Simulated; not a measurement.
**KCoF3 and its substituted relatives**

Level of theory: DFT PBE+U, scalar-relativistic, plane waves, PAW. (420 eV cutoff, 10×10×10 k-mesh, Gaussian smearing of 0.10 eV, collinear spin, U_eff Co 3.32 eV on d shells)

Reference structure (relaxed):

```
K Co F
1.0
     4.11958    0.00000    0.00000
     0.00000    4.11958    0.00000
     0.00000    0.00000    4.11958
K Co F
1 1 3
Direct
  0.00000 0.00000 0.00000
  0.50000 0.50000 0.50000
  0.00000 0.50000 0.50000
  0.50000 0.00000 0.50000
  0.50000 0.50000 0.00000
```

Each substitution replaces an element on all its sites; cell and atoms are then relaxed within the symmetry of the start. The crystals needn't be the stable forms of their compositions. Mesh and smearing follow each crystal's size and gap, and collinear spin was kept, from parallel moments, in KCoF3, CsCoF3, KNiF3, RbCoF3, KMnF3. Gaps are Kohn–Sham gaps over the whole zone.

With moments and this functional the run may sit in a state above the lowest one. Spin-orbit coupling is left out, which matters for the bands and energies of heavy elements.

Question: Rank these by volume per atom, smallest first.
A. CsCoF3 (K→Cs)
B. KCoF3 (the start)
C. KNiF3 (Co→Ni)
D. RbCoF3 (K→Rb)
E. KMnF3 (Co→Mn)

Answer: C (13.78 Å³), B (13.98 Å³), D (14.61 Å³), E (15.63 Å³), A (15.71 Å³).

Run times: 7 of the runs behind this (inputs of 5 atoms) took 8.4 s to 2 min of wall time each (median 23 s), on one thread of Arm Neoverse V1 or Intel Xeon 6975P-C (Granite Rapids). Launch command: `dft run input.yaml --threads 1 --pin off --max-ram 2560MiB --backend cpu --events-out ev --progress --plain --runs-dir out`. The hosts were shared, so the times are rough. The program was a development build.
